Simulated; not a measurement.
# TiPd under pressure

Theory: DFT PBEsol, scalar-relativistic, plane waves, PAW. Settings: 420 eV plane-wave cutoff, Γ-centred 14×14×14 mesh, Fermi-Dirac smearing of 0.15 eV. No spin polarisation. Phonons by linear response, acoustic sum rule imposed.

Equilibrium structure at this level:
```cif
data_structure
_symmetry_space_group_name_H-M 'P 1'
_symmetry_Int_Tables_number 1
_cell_length_a 3.1354
_cell_length_b 3.1354
_cell_length_c 3.1354
_cell_angle_alpha 90.000
_cell_angle_beta 90.000
_cell_angle_gamma 90.000
_cell_volume 30.82
loop_
_atom_site_label
_atom_site_type_symbol
_atom_site_fract_x
_atom_site_fract_y
_atom_site_fract_z
_atom_site_occupancy
Ti1 Ti 0.50000 0.50000 0.50000 1
Pd1 Pd 0.00000 0.00000 0.00000 1
```

In a metal, frequencies and elastic constants depend on the k mesh and the smearing, soft modes and shear constants most.

Optical modes at Γ (cm⁻¹) at zero pressure: 170.

Question: Under hydrostatic pressure the same modes lie at 192 cm⁻¹. What is the pressure, and how much has the cell shrunk?

Answer: 8 GPa; the volume is 4.2 % smaller.

Of two timed runs behind this (PBEsol phonon), the shorter took 40 s of wall time and the longer 48 s, on one thread of Arm Neoverse V2. Launch command: `dft run input.yaml --threads 1 --pin off --max-ram 3072MiB --backend cpu --events-out ev --progress --plain --runs-dir out`. The hosts were shared, and the program was a development build.
